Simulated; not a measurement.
Input and command of a calculation (plane waves; scalar-relativistic PAW potentials unless the input names others):

```yaml
crystal:
  lattice:
    - [1.5688500264, 0.8560086674, 4.6741705976]
    - [-1.2761403438, 0.838048187, 4.5903736441]
    - [0.130800609, -1.581826627, 4.6130409939]
  atoms:
    - { symbol: Li, position: [-0.0388062183, 0.0077921344, 0.0129550186], spin: 2.0 }
    - { symbol: Al, position: [0.5176636829, 0.503508037, 0.4685810674] }
    - { symbol: O, position: [0.253506141, 0.2221660995, 0.2657276993] }
    - { symbol: O, position: [0.7676363944, 0.766533729, 0.7527362147] }
basis:
  ecutwfc: 420
kpoints:
  mp_grid: { grid: [9, 9, 9] }
hamiltonian:
  xc: pbesol
scf:
  occupations: { method: gaussian, width: 0.02 }
  max_iter: 100
output:
  forces: true
  eigenvalues: true
  stress: true
```

```bash
dft run input.yaml --threads 1 --pin off --max-ram 1331MiB --backend cpu --events-out ev --progress --plain --runs-dir out
```

Problem. Will this input run?

Solution. The program refuses it, because of a moment without spin polarisation (crystal.atoms[0].spin: not typed → 2.0). Without that key it is accepted.

Abridged log:
```
Error: inconsistent input (magnetization.spin_polarized): false but per-atom `spin:`, `per_species`, `initial_magnetization`, `magnetic_field`, or `spin_locking` is set
```